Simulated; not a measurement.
## Re, hcp: geometry optimisation

Method: DFT, revPBE, plane waves (420 eV) with PAW, scalar-relativistic. (PAW data from PBE, frozen cores regenerated.)

k-point mesh 13×13×7, Fermi-Dirac smearing 0.1 eV, no spin polarisation. Cell and atoms relax.

Starting structure:

```cif
data_structure
_symmetry_space_group_name_H-M 'P 1'
_symmetry_Int_Tables_number 1
_cell_length_a 2.7608
_cell_length_b 2.7608
_cell_length_c 4.4582
_cell_angle_alpha 90.000
_cell_angle_beta 90.000
_cell_angle_gamma 120.000
_cell_volume 29.43
loop_
_atom_site_label
_atom_site_type_symbol
_atom_site_fract_x
_atom_site_fract_y
_atom_site_fract_z
_atom_site_occupancy
Re1 Re 0.33333 0.66667 0.25000 1
Re2 Re 0.66667 0.33333 0.75000 1
```

**Question.** What cell does the relaxation end in?

**Answer.** P6_3/mmc with a = 2.784 Å, c = 4.491 Å (c/a = 1.613); 15.07 Å³ per atom against 14.71 at the start (2.4 %).

**Question.** How much energy does the relaxation gain?

**Answer.** 9.6 meV per atom.

Path of the relaxation (the plane waves are chosen anew near the end, which can shift the energy a little):

```tsv
step	E − E(final) (meV/atom)	V (Å³/atom)	P (GPa)	max force (eV/Å)
0	9.63	14.714	8.90	0.000
1	0.55	15.105	-0.86	0.000
2	0.41	15.070	-0.03	0.000
3	0.00	15.070	-0.04	0.000
```

Cost: a run of the revPBE relaxation behind this (2 atoms in its input) took 5.2 s of wall time on 4 threads (processor not recorded). The program was a development build.
